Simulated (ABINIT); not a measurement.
# ZrS (Fm-3m) in ABINIT: settings compared

One crystal, ZrS, is run at these levels: PBEsol, BLYP+D3(BJ), AM05; tasks: band structure, equation of state.

All numbers are computed with ABINIT 10.8.3 (patched build); they aren't measurements. Logs are shortened: lines on timing, memory, paths and dates and some standing lists are left out, and cuts for length are marked. The log counts tension as positive stress, the text compression.

## (1) Starting point

Symmetry: Fm-3m, No. 225, cubic system. The conventional cell has a = 5.250 Å, b = 5.250 Å, c = 5.250 Å, α = 90.00°, β = 90.00°, γ = 90.00°. Around Zr (site symmetry m-3m) lie 6 S at 2.62 Å. S (site symmetry m-3m) has 6 Zr at 2.62 Å as nearest neighbours.

## (2) Band structure, PBEsol

The input, run.abi:

```
# Datasets: ground state, then fixed potential
ndtset 2

# Pseudopotentials
pp_dirpath "./"
pseudos "Zr.upf, S.upf"

# Structure
acell 7.0152503259 7.0152503259 7.0152503259
rprim
     0.0000000000     0.7071067812     0.7071067812
     0.7071067812     0.0000000000     0.7071067812
     0.7071067812     0.7071067812     0.0000000000
ntypat 2
znucl 40 16
natom 2
typat 1 2
xcart
     0.0000000000     0.0000000000     0.0000000000
     2.6250000000     2.6250000000     2.6250000000 Angstrom

# Plane-wave basis
ecut 897.975746 eV

# Exchange and correlation
ixc -116133

# Bands and occupations
occopt 3
tsmear 0.00183747

# SCF cycle
nstep 100

# Output
iomode 3
prtwf 0
prteig 0
prtebands 0
prtden1 1

# Dataset 1
kptopt1 1
ngkpt1 9 9 9
nshiftk1 1
shiftk1 0.0 0.0 0.0
nband1 13
tolvrs1 1.0e-10

# Dataset 2: bands along G-X-W-K-G-L-U-W-L-K
iscf2 -2
getden2 1
nband2 19
nbdbuf2 4
tolwfr2 1.0e-11
kptopt2 -9
ndivsm2 8
prteig2 1
kptbounds2
     0.0000000000     0.0000000000     0.0000000000
     0.5000000000     0.0000000000     0.5000000000
     0.5000000000     0.2500000000     0.7500000000
     0.3750000000     0.3750000000     0.7500000000
     0.0000000000     0.0000000000     0.0000000000
     0.5000000000     0.5000000000     0.5000000000
     0.6250000000     0.2500000000     0.6250000000
     0.5000000000     0.2500000000     0.7500000000
     0.5000000000     0.5000000000     0.5000000000
     0.3750000000     0.3750000000     0.7500000000
```

Potentials or basis: PseudoDojo NC SR PBEsol v0.4 stringent.

The run is started by

```sh
$ abinit run.abi > log 2>&1
```

run.abo:

```text
.Version 10.8.3 of ABINIT
 DATASET    1 : space group Fm -3 m (#225); Bravais cF (face-center cubic)
================================================================================
 Values of the parameters that define the memory need for DATASET  1.
     intxc =       0    ionmov =       0      iscf =       7    lmnmax =       6
     lnmax =       6     mgfft =      40  mpssoang =       3    mqgrid =    3001
     natom =       2  nloc_mem =       1    nspden =       1   nspinor =       1
    nsppol =       1      nsym =      48    n1xccc =    2501    ntypat =       2
    occopt =       3   xclevel =       2
       mpw =        2222          nfft =       64000          nkpt =          35
================================================================================
================================================================================

 DATASET    2 : space group Fm -3 m (#225); Bravais cF (face-center cubic)
================================================================================
 Values of the parameters that define the memory need for DATASET  2.
     intxc =       0    ionmov =       0      iscf =      -2    lmnmax =       6
     lnmax =       6     mgfft =      40  mpssoang =       3    mqgrid =    3001
     natom =       2  nloc_mem =       1    nspden =       1   nspinor =       1
    nsppol =       1      nsym =      48    n1xccc =    2501    ntypat =       2
    occopt =       3   xclevel =       2
       mpw =        2228          nfft =       64000          nkpt =         139
================================================================================
================================================================================

--------------------------------------------------------------------------------
------------- Echo of variables that govern the present computation ------------
--------------------------------------------------------------------------------
 -outvars: echo values of preprocessed input variables --------
            acell      7.0152503259E+00  7.0152503259E+00  7.0152503259E+00 Bohr
              amu      9.12240000E+01  3.20660000E+01
             ecut      3.30000000E+01 Hartree
           getden1          0
           getden2          1
             iscf1          7
             iscf2         -2
                       outvar_i_n : Printing only first  50 k-points.
              ixc     -116133
           jdtset        1    2
                       outvar_i_n : Printing only first  50 k-points.
           kptopt1          1
           kptopt2         -9
         kptrlatt        9    0    0      0    9    0      0    0    9
          kptrlen1     6.31372529E+01
          kptrlen2     3.00000000E+01
            natom           2
            nband1         13
            nband2         19
           nbdbuf1          0
           nbdbuf2          4
           ndtset           2
           ndivsm1          0
           ndivsm2          8
            ngfft          40      40      40
             nkpt1         35
             nkpt2        139
            nstep         100
             nsym          48
           ntypat           2
           occopt           3
        prtebands           0
           prteig1          0
           prteig2          1
            prtwf           0
            rprim      0.0000000000E+00  7.0710678120E-01  7.0710678120E-01
                       7.0710678120E-01  0.0000000000E+00  7.0710678120E-01
                       7.0710678120E-01  7.0710678120E-01  0.0000000000E+00
           shiftk1     0.00000000E+00  0.00000000E+00  0.00000000E+00
           shiftk2     5.00000000E-01  5.00000000E-01  5.00000000E-01
          spgroup         225
           tolvrs1     1.00000000E-10
           tolvrs2     0.00000000E+00
           tolwfr1     0.00000000E+00
           tolwfr2     1.00000000E-11
           tsmear      1.83747000E-03 Hartree
            typat      1  2
                       outvars : Printing only first  50 k-points.
           xangst      0.0000000000E+00  0.0000000000E+00  0.0000000000E+00
                       2.6249999983E+00  2.6249999983E+00  2.6249999983E+00
            xcart      0.0000000000E+00  0.0000000000E+00  0.0000000000E+00
                       4.9605310773E+00  4.9605310773E+00  4.9605310773E+00
             xred      0.0000000000E+00  0.0000000000E+00  0.0000000000E+00
                       5.0000000000E-01  5.0000000000E-01  5.0000000000E-01
            znucl       40.00000   16.00000

================================================================================

 chkinp: Checking input parameters for consistency, jdtset=   1.

 chkinp: Checking input parameters for consistency, jdtset=   2.

[... 173 lines left out ...]

 Real(R)+Recip(G) space primitive vectors, cartesian coordinates (Bohr,Bohr^-1):
 R(1)=  0.0000000  4.9605311  4.9605311  G(1)= -0.1007957  0.1007957  0.1007957
 R(2)=  4.9605311  0.0000000  4.9605311  G(2)=  0.1007957 -0.1007957  0.1007957
 R(3)=  4.9605311  4.9605311  0.0000000  G(3)=  0.1007957  0.1007957 -0.1007957
 Unit cell volume ucvol=  2.4412627E+02 bohr^3
 Angles (23,13,12)=  6.00000000E+01  6.00000000E+01  6.00000000E+01 degrees

 getcut: wavevector=  0.0000  0.0000  0.0000  ngfft=  40  40  40
         ecut(hartree)=     33.000   => boxcut(ratio)=   2.20493

 getcut : COMMENT -
  Note that boxcut > 2.2 ; recall that boxcut=Gcut(box)/Gcut(sphere) = 2
  is sufficient for exact treatment of convolution.
  Such a large boxcut is a waste : you could raise ecut
  e.g. ecut=   40.109144 Hartrees makes boxcut=2

--------------------------------------------------------------------------------

================================================================================
 Non-SCF case, kpt    1 (  0.00000  0.00000  0.00000), residuals and eigenvalues=
  6.70E-12  8.44E-12  5.98E-12  4.79E-12  5.87E-12  4.65E-12  9.63E-12  6.54E-12
  7.46E-12  6.04E-12  2.18E-12  2.53E-12  8.93E-12  6.05E-12  6.99E-12  8.23E-09
  4.84E-08  1.45E-07  5.40E-08
 -1.4123E+00 -6.0338E-01 -6.0338E-01 -6.0338E-01 -1.5936E-01  2.9334E-01
  2.9334E-01  2.9334E-01  3.7192E-01  3.7192E-01  3.7192E-01  3.9649E-01
  3.9649E-01  4.8766E-01  6.8585E-01  8.6837E-01  8.6837E-01  8.6837E-01
  1.0256E+00
 Non-SCF case, kpt    2 (  0.02174  0.00000  0.02174), residuals and eigenvalues=
  2.91E-12  6.75E-12  5.68E-12  2.03E-12  4.57E-12  2.52E-12  7.77E-12  1.84E-12
  4.21E-12  4.45E-12  4.58E-12  5.57E-12  2.03E-12  6.21E-12  5.40E-12  6.38E-09
  7.30E-08  2.11E-07  1.53E-04
 -1.4123E+00 -6.0344E-01 -6.0340E-01 -6.0340E-01 -1.5907E-01  2.9006E-01
[... 1085 lines left out ...]
  3.87E-12  2.65E-12  8.74E-12  3.37E-12  4.32E-12  2.11E-12  8.52E-12  5.96E-12
  4.58E-10  2.17E-08  4.03E-07
 -1.4111E+00 -6.1163E-01 -6.1039E-01 -6.0623E-01 -1.1651E-01  1.8440E-01
  1.9833E-01  2.2537E-01  3.7531E-01  4.8411E-01  4.9138E-01  5.0985E-01
  5.2326E-01  6.1381E-01  6.8621E-01  7.2923E-01  7.9489E-01  8.3114E-01
  8.9727E-01
 Non-SCF case, kpt  139 (  0.37500  0.37500  0.75000), residuals and eigenvalues=
  5.53E-12  5.03E-12  7.53E-12  5.01E-12  2.25E-12  1.36E-12  3.43E-12  3.23E-12
  3.75E-12  6.18E-12  2.17E-12  4.44E-12  9.85E-12  3.99E-12  7.88E-12  1.41E-10
  1.50E-08  6.65E-07  9.09E-05
 -1.4111E+00 -6.1168E-01 -6.1029E-01 -6.0636E-01 -1.1766E-01  1.9027E-01
  1.9701E-01  2.2808E-01  3.6779E-01  4.8702E-01  4.9455E-01  5.1024E-01
  5.1438E-01  6.0763E-01  6.8964E-01  7.3565E-01  8.0289E-01  8.3445E-01
  8.9906E-01

--- !ResultsGS
iteration_state: {dtset: 2, }
comment   : Summary of ground state results
lattice_vectors:
- [  0.0000000,   4.9605311,   4.9605311, ]
- [  4.9605311,   0.0000000,   4.9605311, ]
- [  4.9605311,   4.9605311,   0.0000000, ]
lattice_lengths: [   7.01525,    7.01525,    7.01525, ]
lattice_angles: [ 60.000,  60.000,  60.000, ] # degrees, (23, 13, 12)
lattice_volume:   2.4412627E+02
convergence: {deltae:  0.000E+00, res2:  0.000E+00, residm:  9.995E-12, diffor:  0.000E+00, }
etotal    :  -6.17251442E+01
entropy   :   0.00000000E+00
fermie    :   4.19878445E-01
cartesian_stress_tensor: null
pressure_GPa: null
xred      :
- [  0.0000E+00,   0.0000E+00,   0.0000E+00, Zr]
- [  5.0000E-01,   5.0000E-01,   5.0000E-01,  S]
cartesian_forces: null
force_length_stats: {min: null, max: null, mean: null, }
...

 Integrated electronic density in atomic spheres:
 ------------------------------------------------
 Atom  Sphere_radius  Integrated_density
    1        2.00000          8.41074999
    2        2.00000          3.99955094
================================================================================

 ----iterations are completed or convergence reached----

 Mean square residual over all n,k,spin=   52.717E-13; max=  99.948E-13
 reduced coordinates (array xred) for    2 atoms
       0.000000000000      0.000000000000      0.000000000000
       0.500000000000      0.500000000000      0.500000000000

 cartesian coordinates (angstrom) at end:
    1      0.00000000000000     0.00000000000000     0.00000000000000
    2      2.62499999828095     2.62499999828095     2.62499999828095
 length scales=  7.015250325900  7.015250325900  7.015250325900 bohr
              =  3.712310598728  3.712310598728  3.712310598728 angstroms
 Eigenvalues (hartree) for nkpt= 139  k points:
 kpt#   1, nband= 19, wtk=  1.00000, kpt=  0.0000  0.0000  0.0000 (reduced coord)
  -1.41234   -0.60338   -0.60338   -0.60338   -0.15936    0.29334    0.29334    0.29334
   0.37192    0.37192    0.37192    0.39649    0.39649    0.48766    0.68585    0.86837
   0.86837    0.86837    1.02564
 kpt#   2, nband= 19, wtk=  1.00000, kpt=  0.0217  0.0000  0.0217 (reduced coord)
  -1.41234   -0.60344   -0.60340   -0.60340   -0.15907    0.29006    0.29262    0.29262
   0.37139    0.37325    0.37325    0.39666    0.39952    0.48912    0.68687    0.86605
   0.86605    0.86866    1.00370
 kpt#   3, nband= 19, wtk=  1.00000, kpt=  0.0435  0.0000  0.0435 (reduced coord)
  -1.41232   -0.60362   -0.60346   -0.60346   -0.15818    0.28140    0.29060    0.29060
   0.36984    0.37708    0.37708    0.39718    0.40730    0.49362    0.68991    0.85955
   0.85955    0.86954    0.97743
 kpt#   4, nband= 19, wtk=  1.00000, kpt=  0.0652  0.0000  0.0652 (reduced coord)
  -1.41229   -0.60391   -0.60355   -0.60355   -0.15674    0.26960    0.28765    0.28765
   0.36735    0.38302    0.38302    0.39803    0.41725    0.50151    0.69484    0.84989
   0.84989    0.87104    0.95054
 kpt#   5, nband= 19, wtk=  1.00000, kpt=  0.0870  0.0000  0.0870 (reduced coord)
[... 525 lines left out ...]
   0.39161    0.47923    0.48272    0.51780    0.54091    0.61660    0.67712    0.72469
   0.76489    0.83461    0.89479
 kpt# 137, nband= 19, wtk=  1.00000, kpt=  0.3929  0.3929  0.7143 (reduced coord)
  -1.41113   -0.61197   -0.61005   -0.60607   -0.11526    0.17800    0.19975    0.22271
   0.38328    0.48148    0.48705    0.51278    0.53212    0.61720    0.68135    0.72584
   0.78060    0.83290    0.89572
 kpt# 138, nband= 19, wtk=  1.00000, kpt=  0.3839  0.3839  0.7321 (reduced coord)
  -1.41112   -0.61163   -0.61039   -0.60623   -0.11651    0.18440    0.19833    0.22537
   0.37531    0.48411    0.49138    0.50985    0.52326    0.61381    0.68621    0.72923
   0.79489    0.83114    0.89727
 kpt# 139, nband= 19, wtk=  1.00000, kpt=  0.3750  0.3750  0.7500 (reduced coord)
  -1.41111   -0.61168   -0.61029   -0.60636   -0.11766    0.19027    0.19701    0.22808
   0.36779    0.48702    0.49455    0.51024    0.51438    0.60763    0.68964    0.73565
   0.80289    0.83445    0.89906

== END DATASET(S) ==============================================================
================================================================================

 -outvars: echo values of variables after computation  --------
            acell      7.0152503259E+00  7.0152503259E+00  7.0152503259E+00 Bohr
           etotal1    -6.1725144218E+01
            fcart1    -0.0000000000E+00 -0.0000000000E+00 -0.0000000000E+00
                      -0.0000000000E+00 -0.0000000000E+00 -0.0000000000E+00
            rprim      0.0000000000E+00  7.0710678120E-01  7.0710678120E-01
                       7.0710678120E-01  0.0000000000E+00  7.0710678120E-01
                       7.0710678120E-01  7.0710678120E-01  0.0000000000E+00
           strten1     2.1682648775E-04  2.1682648775E-04  2.1682648775E-04
                       0.0000000000E+00  0.0000000000E+00  0.0000000000E+00
           xangst      0.0000000000E+00  0.0000000000E+00  0.0000000000E+00
                       2.6249999983E+00  2.6249999983E+00  2.6249999983E+00
             xred      0.0000000000E+00  0.0000000000E+00  0.0000000000E+00
                       5.0000000000E-01  5.0000000000E-01  5.0000000000E-01
 Calculation completed.
```

Run time: 2 min. Hardware: 1 thread of Arm Neoverse V2, shared host; peak memory 0.16 GiB.

What came out:

* Free energy: -1679.6267 eV
* Pressure: -6.4 GPa
* Band gap on the k mesh: none (metal or under the smearing width)
* Valence electrons inside the program's atomic spheres: Zr 8.41; S 4.00

Levels at the corners of the path, in eV from the Fermi level:
```
point  band 7  band 8  band 9  band 10  band 11  band 12
    Γ   -3.44   -3.44   -1.31    -1.31    -1.31    -0.64
    X   -4.39   -4.39   -3.39     0.55     2.42     2.42
    W   -5.85   -5.85    0.09     0.09     1.80     2.39
    K   -6.06   -5.22   -1.42     1.83     2.03     2.46
    Γ   -3.44   -3.44   -1.31    -1.31    -1.31    -0.64
    L   -5.90   -5.90    1.52     1.52     1.83     1.93
    U   -6.06   -5.22   -1.42     1.83     2.03     2.46
    W   -5.85   -5.85    0.09     0.09     1.80     2.39
    L   -5.90   -5.90    1.52     1.52     1.83     1.93
    K   -6.06   -5.22   -1.42     1.83     2.03     2.46
```

[end of part 1 of 3]
